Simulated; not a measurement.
**TiAu: the effect of functional**

TiAu:

```
Au Ti
1.0
     2.98648    0.00000    0.00000
    -1.49324    2.58636    0.00000
     0.00000    0.00000    4.55402
Au Ti
1 1
Direct
  0.33333 0.66667 0.50000
  0.00000 0.00000 0.00000
```

Measurements of this composition are mostly on another form, of space group No. 51.

Alike in all runs:

| Property | Result |
| --- | --- |
| Program | unnamed code |
| Task | band structure |
| Potentials or basis | all-electron LAPW, scalar-relativistic |
| Basis error allowed | 0.001 eV/atom |
| k mesh | 10 × 10 × 6 |
| Occupations | fermi-dirac, width 0.05 eV |
| Spin | no spin polarisation |

```csv
functional,cutoff,pressure (GPa)
PBEsol,238 eV (chosen from the basis error),?
LDA,237 eV (chosen from the basis error),-11.4
r2SCAN,238 eV (chosen from the basis error),-3.5
```

Task: What does the run with functional PBEsol give?

Result: Pressure -7.3 GPa.

Run times: 3 timed runs behind this (inputs of 2 atoms) took 14 to 22 s of wall time each, on one thread of AMD EPYC 9R45 (Zen 5) or Intel Xeon Platinum 8488C (Sapphire Rapids). The hosts were shared with other jobs. The program was a development build.
